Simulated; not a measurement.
The system is EuNiGe3.

```
Eu Ge Ni
1.0
    -2.16576    2.16576    4.90648
     2.16576   -2.16576    4.90648
     2.16576    2.16576   -4.90648
Eu Ge Ni
1 3 1
Direct
  0.00163 0.00163 0.00000
  0.58318 0.58318 0.00000
  0.74737 0.24737 0.50000
  0.24737 0.74737 0.50000
  0.34594 0.34594 0.00000
```

The cell is a database's computed one.

```yaml
Program: an electronic-structure code
Task: relaxation of cell and atoms
Functional: revPBE
Potentials_or_basis: built-in PAW
Cutoff: "420 eV (not typed: the program's choice for these potentials)"
k_mesh: 9 × 9 × 9
Occupations: fermi-dirac, width 0.05 eV
Spin: collinear spin, ferromagnetic start
Starting_moments: "[7.0, 0.0, 0.0, 0.0, 1.0] μB"
```

At the start: volume 18.41 Å³/atom.

How do energy, volume and symmetry change on relaxing?

It ends after 5 steps and the volume is 19.24 Å³/atom (+4.5 %); space group I4mm (No. 107, to 0.05 Å); moment 6.77 μB per cell.

Step by step:
```csv
step,energy change (eV),largest force (eV/Å),volume (Å³)
1,0.0000,0.0975,92.06
2,-0.0426,0.1267,95.97
3,-0.0447,0.0296,96.15
4,-0.0450,0.0089,96.20
5,-0.0464,0.0089,96.20
```

Final structure:
```
CELL_PARAMETERS angstrom
-2.19691 2.19691 4.98323
2.19691 -2.19691 4.98323
2.19691 2.19691 -4.98323
ATOMIC_POSITIONS crystal
Eu 0.00260 0.00260 0.00000
Ge 0.58222 0.58222 0.00000
Ge 0.74742 0.24742 0.50000
Ge 0.24742 0.74742 0.50000
Ni 0.34584 0.34584 0.00000
```

Caveat: the plane-wave basis is chosen anew once the cell has moved, so the energies of steps on either side of that aren't comparable; without U or exact exchange the f levels are misplaced, which can close gaps and shift moments and volumes; the PAW data sets come from PBE, with cores solved anew for the run's functional, which leaves a small shift of forces and pressure.

Timing: the revPBE cell relaxation behind this (5 atoms in its input) took 2.1 min (wall time) on 2 threads of Intel Xeon 6975P-C (Granite Rapids), with a peak memory of 0.81 GiB. The command was `dft run input.yaml --threads 2 --pin off --max-ram 5632MiB --backend cpu --events-out ev --progress --plain --runs-dir out`. The host was shared with other jobs. The program was a development build.
